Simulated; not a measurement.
# AlP (P1): convergence with wavefunction cutoff

Aim: find how far wavefunction cutoff must go before the results for AlP settle, at PBE. This setting moves, with any that are tied to it; all else stays.

Everything below comes from runs of the program. Logs are shortened: lines on timing, memory, paths and dates and some standing lists are left out, and cuts for length are marked.

## 1. The cell of the first run

The typed cell holds 2 atoms: a = 3.854 Å, b = 3.854 Å, c = 3.854 Å, α = 60.00°, β = 60.00°, γ = 60.00°.

The cell isn't the ideal one: atoms moved at random, drawn with an rms of 0.05 Å.

## 2. With wavefunction cutoff 200 eV

input.yaml reads:

```yaml
crystal:
  lattice:
    - [0.0, 2.7255, 2.7255]
    - [2.7255, 0.0, 2.7255]
    - [2.7255, 2.7255, 0.0]
  atoms:
    - { symbol: P, position: [0.76755, 0.748622, 0.730921] }
    - { symbol: Al, position: [0.003879, -0.008762, -0.00151] }
hamiltonian:
  xc: pbe
  pseudopotentials: { kind: paw }
kpoints:
  mp_grid: { grid: [6, 6, 6] }
scf:
  occupations: { method: gaussian, width: 0.1 }
output:
  forces: true
  stress: true
  eigenvalues: true
basis:
  ecutwfc: "200 eV"
```

Potentials or basis: built-in PAW.

Command:

```console
dft run input.yaml --threads 2 --pin off --max-ram 5632MiB --backend cpu --events-out ev --progress --plain --runs-dir out
```

Output:

```text
Warning: basis.ecutwfc = 200 eV is below the records' recommended 420 eV, and the density's cutoff is lower with it unless basis.ecutrho_ratio is high enough to keep the records' density cutoff: compare with a run at a higher cutoff
Warning: RAYON_NUM_THREADS=2 ignored (pool sized by the plan → 2); use --threads N
Engine: dft, x86_64-unknown-linux-gnu
Pseudopotentials: kind: paw
Pseudopotential: P, paw, valence charge 5, recommended cutoff 420 eV (normal), P.paw
Pseudopotential: Al, paw, valence charge 3, recommended cutoff 420 eV (normal), Al.paw
Functional definition: PBE
  parameter kappa = 0.804
  parameter beta = 0.06672455060314922
  exchange = pbe_x(kappa = kappa, mu = beta*pi^2/3)
  correlation = pbe_c(beta = beta)
Crystal: 2 atoms, lattice volume = 40.492 Å³
Basis set: ecut = 200 eV, 259 PW (Γ), exchange–correlation on 36×36×36 points (8 copies of the dense FFT grid, shifted against one another)
Bands: 8, of which v1, the nominal top of the filled ones, is band 4 counted from 1 (3 counted from 0)
Symmetry: 1 space group operations
Space group: P1 (ITA 1), of the structure as read, at distance tolerance 3.4e-5 Å
k-points: 112 of 216 (time reversal used)
Non-local potential: P, projectors of the file, l = 0: 2, l = 1: 2, l = 2: 2
Non-local potential: Al, projectors of the file, l = 0: 2, l = 1: 2, l = 2: 1
PAW form: soft (Blöchl's): semilocal exchange-correlation on the pseudo side does not see the compensation charge
PAW one-centre angular grid: P, 110 points (default); XC on 64 Gauss nodes
PAW one-centre angular grid: Al, 110 points (default); XC on 64 Gauss nodes
Initial density: superposition of atomic densities (neutral atoms: chi_scale 0, normalization atom), corrected by the library's trained network
Initial wavefunctions: pseudopotential atomic-orbital guess
Functional: x = pbe(κ = 0.804, μ = 0.2195149727645171), c = pbe(β = 0.06672455060314922)
SCF iter   1: F=—  HF=-1293.608700 eV  |F-HF|=—  |Δ(HF+E_count)|=         —  Δρ=6.46e-3  dr2=5.58e-3  ethr=1.77e-3  ⟨swp⟩=5.7  Hψ=7354  notcnv=0
preconditioner: auto → none  [insulator: Δε(μ)=1.470 eV  Ē_g=10.009 eV  σ=0.100 eV  W_gap=1.00  n_scr=8 (ndim 8)  ℏωp=16.5 eV  f_vac=0.000  D(μ)=0.00/eV (n_scr^D=0)  ε∞_Penn≈3.7]
SCF iter   2: F=—  HF=-1293.613595 eV  |F-HF|=—  |Δ(HF+E_count)|=   4.89e-3  Δρ=3.13e-3  dr2=1.02e-3  ethr=6.97e-5  ⟨swp⟩=1.3  Hψ=1882  notcnv=0
SCF iter   3: F=—  HF=-1293.615467 eV  |F-HF|=—  |Δ(HF+E_count)|=   1.87e-3  Δρ=3.76e-4  dr2=2.48e-5  ethr=1.27e-5  ⟨swp⟩=2.1  Hψ=1352  notcnv=0
SCF iter   4: F=—  HF=-1293.615546 eV  |F-HF|=—  |Δ(HF+E_count)|=   7.88e-5  Δρ=7.89e-5  dr2=1.77e-6  ethr=3.10e-7  ⟨swp⟩=2.0  Hψ=1333  notcnv=0
iter 5 did not close the SCF: its close was put off for the readings that it lacked (scf_convergence_deferred on its scf_iter line)
SCF iter   5: F=-1293.615546 eV  HF=-1293.615546 eV  |F-HF|=5.49e-8  |Δ(HF+E_count)|=   6.58e-7  Δρ=1.56e-5  dr2=3.52e-8  ethr=2.21e-8  ⟨swp⟩=2.6  Hψ=1341  notcnv=0
SCF iter   6: F=-1293.615546 eV  HF=-1293.615546 eV  |F-HF|=3.89e-10  |Δ(HF+E_count)|=   6.05e-8  Δρ=2.23e-6  dr2=1.91e-9  ethr=4.40e-10  ⟨swp⟩=3.9  Hψ=5176  notcnv=0
SCF 1 converged in 6 iterations: F = -1293.615546 eV  dr2 = 1.91e-9
SCF converged after 6 iterations
Free energy (F): -1293.615546 eV
Harris-Foulkes:  -1293.615546 eV  (|F-HF|=3.89e-10)
Internal energy: -1293.615546 eV  (E = F + TS)
E sigma→0 (E₀):  -1293.615546 eV
Fermi energy:    6.019085 eV
--- Per-component energies (eV) ---
  E_band       = 5.885467
  E_kinetic    = 93.248079
  E_local      = -80.834611  (includes V_loc(G=0)·N_el)
  E_nonlocal   = 45.612375
  E_hartree    = 24.822970
  E_xc         = -101.595840
  E_vxc        = -90.129652  (∫ρ·V_xc dr)
  E_paw        = -1037.242555  (= ΣΔE_a)
  E_vpaw       = -11.656567  (= ΣTr[D̂ρ^β])
  E_aug_tail   = 0.000030  (compensation charges beyond the density's cutoff)
  E_ewald      = -237.625993
  E_smearing   = -0.000000  (= −TS)
  E_closure    = 0.000000  (closes the sum)
  Σ components = -1293.615546   (vs F -1293.615546, Δ=0.00e0)
--- Forces (eV/Å), atoms counted from 1 ---
  atom   1  P      0.33725730     0.17634084    -0.66021283
  atom   2  Al    -0.33737801    -0.17635571     0.66021140
  max |Σ_I F_I| component: 1.21e-4 eV/Å
--- Stress (GPa, compression-positive) ---
        4.704333       2.436841      -0.595208
        2.436839       4.747792      -1.223747
       -0.595210      -1.223753       4.539382
  P = ⅓ Tr σ = 4.6638 GPa (46.638 kbar)
--- Band table (eV; the first three rows and the last of 112) ---
  k-point 0: bands = ["-6.2819", "4.9329", "5.1449", "5.2762", "8.7226", "9.7896", "9.8221", "9.9096"]
  k-point 1: bands = ["-5.9869", "3.1546", "4.8865", "5.0230", "8.9513", "10.2163", "10.3004", "10.8703"]
  k-point 2: bands = ["-5.1204", "0.6884", "4.5170", "4.6520", "8.3814", "10.2641", "10.4268", "13.0843"]
  k-point 111: bands = ["-4.5365", "-0.4439", "4.2559", "4.5213", "8.0787", "9.8671", "10.1889", "13.4087"]
```

It took 2.9 s on 2 threads of Intel Xeon at 2.50GHz (Skylake/Cascade Lake), shared host; peak memory 0.29 GiB.

What came out:

```yaml
Free_energy: -1293.6155 eV
Pressure: 4.7 GPa
Largest_force: 0.762 eV/Å
Band_gap_on_the_k_mesh: 1.49 eV, indirect (least direct gap 3.45 eV)
```

## 3. With wavefunction cutoff 250 eV

input.yaml: that of step 2 with these lines changed.

```diff
@@ -20,2 +20,2 @@
 basis:
-  ecutwfc: "200 eV"
+  ecutwfc: "250 eV"
```

Potentials or basis: built-in PAW.

Command:

```console
dft run input.yaml --threads 2 --pin off --max-ram 5632MiB --backend cpu --events-out ev --progress --plain --runs-dir out
```

It took 3.4 s on 2 threads of Intel Xeon at 2.50GHz (Skylake/Cascade Lake), shared host; peak memory 0.3 GiB.

What came out:

- Free energy: -1294.1414 eV
- Pressure: 3.0 GPa
- Largest force: 0.708 eV/Å
- Band gap on the k mesh: 1.41 eV, indirect (least direct gap 3.27 eV)

## 4. With wavefunction cutoff 300 eV

input.yaml: that of step 3 with these lines changed.

```diff
@@ -20,2 +20,2 @@
 basis:
-  ecutwfc: "250 eV"
+  ecutwfc: "300 eV"
```

Command:

```console
dft run input.yaml --threads 2 --pin off --max-ram 5632MiB --backend cpu --events-out ev --progress --plain --runs-dir out
```

It took 3.4 s on 2 threads of Intel Xeon at 2.50GHz (Skylake/Cascade Lake), shared host; peak memory 0.32 GiB.

Results:

- Free energy: -1294.3316 eV
- Pressure: 3.1 GPa
- Largest force: 0.693 eV/Å
- Band gap on the k mesh: 1.40 eV, indirect (least direct gap 3.19 eV)

## 5. With wavefunction cutoff 350 eV

input.yaml: that of step 4 with these lines changed.

```diff
@@ -20,2 +20,2 @@
 basis:
-  ecutwfc: "300 eV"
+  ecutwfc: "350 eV"
```

Command:

```console
dft run input.yaml --threads 2 --pin off --max-ram 5632MiB --backend cpu --events-out ev --progress --plain --runs-dir out
```

Wall time 3.4 s (2 threads of Intel Xeon at 2.50GHz (Skylake/Cascade Lake), shared host); peak memory 0.34 GiB.

Results:

```yaml
Free_energy: -1294.3898 eV
Pressure: 3.0 GPa
Largest_force: 0.699 eV/Å
Band_gap_on_the_k_mesh: 1.39 eV, indirect (least direct gap 3.18 eV)
```

## 6. With wavefunction cutoff 400 eV

input.yaml: that of step 5 with these lines changed.

```diff
@@ -20,2 +20,2 @@
 basis:
-  ecutwfc: "350 eV"
+  ecutwfc: "400 eV"
```

Potentials or basis: built-in PAW.

Command:

```console
dft run input.yaml --threads 2 --pin off --max-ram 5632MiB --backend cpu --events-out ev --progress --plain --runs-dir out
```

Run time: 3.8 s. Hardware: 2 threads of Intel Xeon at 2.50GHz (Skylake/Cascade Lake), shared host; peak memory 0.36 GiB.

The run converged. Its results:

```yaml
Free_energy: -1294.4017 eV
Pressure: 2.9 GPa
Largest_force: 0.700 eV/Å
Band_gap_on_the_k_mesh: 1.39 eV, indirect (least direct gap 3.18 eV)
```

## 7. With wavefunction cutoff 450 eV

input.yaml: that of step 6 with these lines changed.

```diff
@@ -20,2 +20,2 @@
 basis:
-  ecutwfc: "400 eV"
+  ecutwfc: "450 eV"
```

Command:

```console
dft run input.yaml --threads 2 --pin off --max-ram 5632MiB --backend cpu --events-out ev --progress --plain --runs-dir out
```

It took 4.1 s on 2 threads of Intel Xeon at 2.50GHz (Skylake/Cascade Lake), shared host; peak memory 0.37 GiB.

The run converged. Its results:

```
Free energy            : -1294.4032 eV
Pressure               : 2.9 GPa
Largest force          : 0.700 eV/Å
Band gap on the k mesh : 1.39 eV, indirect (least direct gap 3.18 eV)
```

## 8. With wavefunction cutoff 500 eV

input.yaml: that of step 7 with these lines changed.

```diff
@@ -20,2 +20,2 @@
 basis:
-  ecutwfc: "450 eV"
+  ecutwfc: "500 eV"
```

Command:

```console
dft run input.yaml --threads 2 --pin off --max-ram 5632MiB --backend cpu --events-out ev --progress --plain --runs-dir out
```

Run time: 4.7 s. Hardware: 2 threads of Intel Xeon at 2.50GHz (Skylake/Cascade Lake), shared host; peak memory 0.38 GiB.

The run converged. Its results:

```
Free energy            : -1294.4033 eV
Pressure               : 2.9 GPa
Largest force          : 0.700 eV/Å
Band gap on the k mesh : 1.39 eV, indirect (least direct gap 3.18 eV)
```

## 9. With wavefunction cutoff 600 eV

input.yaml: that of step 8 with these lines changed.

```diff
@@ -20,2 +20,2 @@
 basis:
-  ecutwfc: "500 eV"
+  ecutwfc: "600 eV"
```

Potentials or basis: built-in PAW.

Command:

```console
dft run input.yaml --threads 2 --pin off --max-ram 5632MiB --backend cpu --events-out ev --progress --plain --runs-dir out
```

It took 6.8 s on 2 threads of Intel Xeon at 2.50GHz (Skylake/Cascade Lake), shared host; peak memory 0.41 GiB.

The run converged. Its results:

```yaml
Free_energy: -1294.4036 eV
Pressure: 2.9 GPa
Largest_force: 0.700 eV/Å
Band_gap_on_the_k_mesh: 1.39 eV, indirect (least direct gap 3.18 eV)
```

## 10. With wavefunction cutoff 800 eV

input.yaml: that of step 9 with these lines changed.

```diff
@@ -20,2 +20,2 @@
 basis:
-  ecutwfc: "600 eV"
+  ecutwfc: "800 eV"
```

Command:

```console
dft run input.yaml --threads 2 --pin off --max-ram 5632MiB --backend cpu --events-out ev --progress --plain --runs-dir out
```

Run time: 8.9 s. Hardware: 2 threads of Intel Xeon at 2.50GHz (Skylake/Cascade Lake), shared host; peak memory 0.46 GiB.

The run converged. Its results:

```yaml
Free_energy: -1294.4037 eV
Pressure: 2.9 GPa
Largest_force: 0.700 eV/Å
Band_gap_on_the_k_mesh: 1.39 eV, indirect (least direct gap 3.18 eV)
```

## 11. Summary

```tsv
wavefunction cutoff	energy less the tightest run, at zero smearing (meV/atom)	pressure (GPa)	largest force (eV/Å)	gap on the mesh (eV)	SCF cycles	CPU time (s)	peak memory (GiB)
200 eV	394.07	4.66	0.762	1.489	6	3.6	0.29
250 eV	131.13	3.01	0.708	1.411	6	4.5	0.3
300 eV	36.05	3.05	0.693	1.400	6	5.2	0.32
350 eV	6.92	2.96	0.699	1.394	6	5.9	0.34
400 eV	0.97	2.94	0.700	1.393	6	6.8	0.36
450 eV	0.27	2.93	0.700	1.393	6	7.7	0.37
500 eV	0.18	2.93	0.700	1.393	6	8.7	0.38
600 eV	0.06	2.93	0.700	1.393	6	13	0.41
800 eV	0.00	2.93	0.700	1.393	6	16	0.46
```

Against the tightest run, the energy stays within 1 meV/atom from 400 eV on; the pressure stays within 0.1 GPa from 350 eV on; the largest force stays within 0.005 eV/Å from 350 eV on; the gap on the mesh stays within 0.01 eV from 300 eV on. The tightest run that finished is the yardstick and may itself not be fully converged.
